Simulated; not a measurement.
**Computed properties of RbPbCl3 (Pm-3m)**

All numbers come from an electronic-structure code. Non-magnetic throughout; all numbers are computed.

RbPbCl3 (Pm-3m) from a database structure, relaxed with r2SCAN+rVV10. Space group Pm-3m (No. 221), cubic; conventional cell a = 5.618 Å, 35.45 Å³ an atom. Rb has 12 Cl at 3.97 Å; Pb has 6 Cl at 2.81 Å; Cl has 2 Pb at 2.81 Å and 4 Rb at 3.97 Å.

```
Rb Pb Cl
1.0
     5.61751    0.00000    0.00000
     0.00000    5.61751    0.00000
     0.00000    0.00000    5.61751
Rb Pb Cl
1 1 3
Direct
  0.50000 0.50000 0.50000
  0.00000 0.00000 0.00000
  0.50000 0.00000 0.00000
  0.00000 0.50000 0.00000
  0.00000 0.00000 0.50000
```

Relaxed lattice by functional, symmetry kept:
```json
{"functional": "PBE-D3(BJ)", "k mesh": "4×4×4", "a (Å)": "5.647", "volume (Å³/atom)": "36.02"}
{"functional": "r2SCAN+rVV10", "k mesh": "4×4×4", "a (Å)": "5.618", "volume (Å³/atom)": "35.45"}
{"functional": "PBE-D4", "k mesh": "4×4×4", "a (Å)": "5.652", "volume (Å³/atom)": "36.12"}
```

On this one geometry the levels give:

| level | k mesh | gap (eV) | kind | edges | least direct gap (eV) | rough cost |
| --- | --- | --- | --- | --- | --- | --- |
| LDA | 4×4×4 | 1.80 | direct | R | 1.80 | 9 core-seconds |
| PBE | 4×4×4 | 1.99 | direct | R | 1.99 | 18 core-seconds |
| PBE+SOC | 4×4×4 | 0.74 | direct | R | 0.74 | 60 core-seconds |
| r2SCAN | 4×4×4 | 2.36 | direct | R | 2.36 | 22 core-seconds |
| HSE06 | 4×4×4 | 2.67 | direct | R | 2.67 | 6 core-minutes |
| DDH-PBE0 | 4×4×4 | 3.40 | direct | R | 3.40 | 27 core-minutes |
| PBE0 | 4×4×4 | 3.32 | direct | R | 3.32 | 6 core-minutes |
| LC-ωPBE | 4×4×4 alone | 7.05 | direct | R | 7.05 | 4 core-minutes |

PBE: smearing of 0.02 eV; the others have fixed occupations.
Wave cutoffs: 420 eV, 500 eV (r2SCAN).
A mesh marked alone had no extra points solved.
Costs come from shared machines and give only the order; PBE's includes the band path. The runs had 4 threads of Arm Neoverse N1 (shared host).

HSE06 gives a direct gap of 2.67 eV at R. Spin-orbit coupling changes the PBE gap by -1.251 eV, to 0.74 eV.

r2SCAN covers 55 % of the step from PBE to HSE06. For gaps to 0.1 eV, spin-orbit coupling (up to 1.251 eV on PBE's least or direct gap) has to be included. All these functionals give a gap of the same kind, direct.

Only the levels marked +SOC include spin-orbit coupling.

The meshes of the hybrids are coarse, so their gaps aren't converged to the digits shown.
